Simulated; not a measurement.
## NbPd3: how the free axis answers a strain

NbPd3, I4/mmm, a = 3.877 Å, c = 7.966 Å. The structure is a COD entry; whether it is the stable form wasn't checked. The program: PBEsol, PAW, 420 eV, Γ-centred 10×10×6 mesh on 8 atoms, Gaussian smearing 0.10 eV; no spin polarisation. Series: biaxial strain in the a-b plane, c and atoms relaxed; x is the strain in per cent. y is the change of c in per cent of 7.966 Å.

| x (%) | y (%) |
| --- | --- |
| -3.0 | 3.18 |
| -2.0 | 2.08 |
| -1.0 | 1.03 |
| 0.0 | 0.00 |
| 1.0 | -1.09 |
| 2.0 | -2.18 |
| 3.0 | ? |

Question: Fit y = c1 x + c2 x² to the other rows, say what c1 measures, and predict the missing y.

Answer: Least squares on the rows shown. y = −1.072 x − 0.006745 x². With no stress along c, c1 = −2C13/C33 = -1.072. At x = 3.0 the fit asked for gives -3.28 %. The run gave -3.29 %, so the fit is 0.01 % too high, within the rms miss on the fitted rows (0.03 %).

Wall-clock times with 8 atoms in the input, where recorded: PBEsol single point, 70 s; PBEsol cell relaxation (6 runs), 4 to 5.2 min each. They ran on one thread of Arm Neoverse V1. This isn't a like-for-like benchmark. The hosts were shared with other jobs. The program was a development build.
